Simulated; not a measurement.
# Perturbing GePd

Base: a COD entry whose atoms were relaxed with PBE, the cell held.

```
CELL_PARAMETERS angstrom
5.78200 0.00000 0.00000
0.00000 3.48100 0.00000
0.00000 0.00000 6.25900
ATOMIC_POSITIONS crystal
Ge 0.81708 0.75000 0.57542
Ge 0.18292 0.25000 0.42458
Ge 0.68292 0.25000 0.07542
Ge 0.31708 0.75000 0.92458
Pd 0.99349 0.75000 0.18856
Pd 0.00651 0.25000 0.81144
Pd 0.50651 0.25000 0.68856
Pd 0.49349 0.75000 0.31144
```

Sites (sets of like atoms) are named by element and the number of their first atom in this list.

Level of theory: DFT, PBE, plane waves and PAW, scalar-relativistic, 420 eV cutoff, Γ-centred 8×13×8 k-points, Fermi–Dirac smearing 0.05 eV.

(1) Variant: z stretched by 1 %, ions relaxed. What happens to the gradients (10²¹ V/m²)?

## Answers

(1) 

```
site       atoms  V_zz base  η base  V_zz variant  η variant
  Ge  1, 2, 3, 4      -6.10    0.17         -6.20       0.16
  Pd  5, 6, 7, 8       1.91    0.84          1.95       0.49
```

The largest change of V_zz is on Ge, from -6.10 to -6.20. The whole tensor moves most on Pd, by 0.35 along its most changed direction. In per cent, |V_zz| changes by +2 on Ge (all sites that start above 2). Where |V_zz| stays above 0.1, η moves most on Pd, from 0.84 to 0.49.

With no gap above 0.1 eV, as in a metal, the gradients can converge slowly in k. Without spin–orbit coupling (the program notes it for Pd) the gradients can shift by some per cent, and by up to a factor of two, as the program warns. With these PAW files V_zz is typically within 2 to 3 % of all-electron values, but misses above 10 % occur on Pd.
For the base: At this cell the PBE pressure is 7 GPa, so with PBE the cell would grow if it were relaxed.
For the variant: At this changed cell the PBE pressure is 6 GPa.

Time and hardware: of two timed runs behind this (inputs of 8 atoms), the shorter took 2.3 min of wall time and the longer 5 min, on one thread of Intel Xeon Platinum 8488C (Sapphire Rapids). Launch command: `dft run input.yaml --threads 1 --pin off --max-ram 3072MiB --backend cpu --events-out ev --progress --plain --runs-dir out`. The hosts were shared with other jobs. The program was a development build.
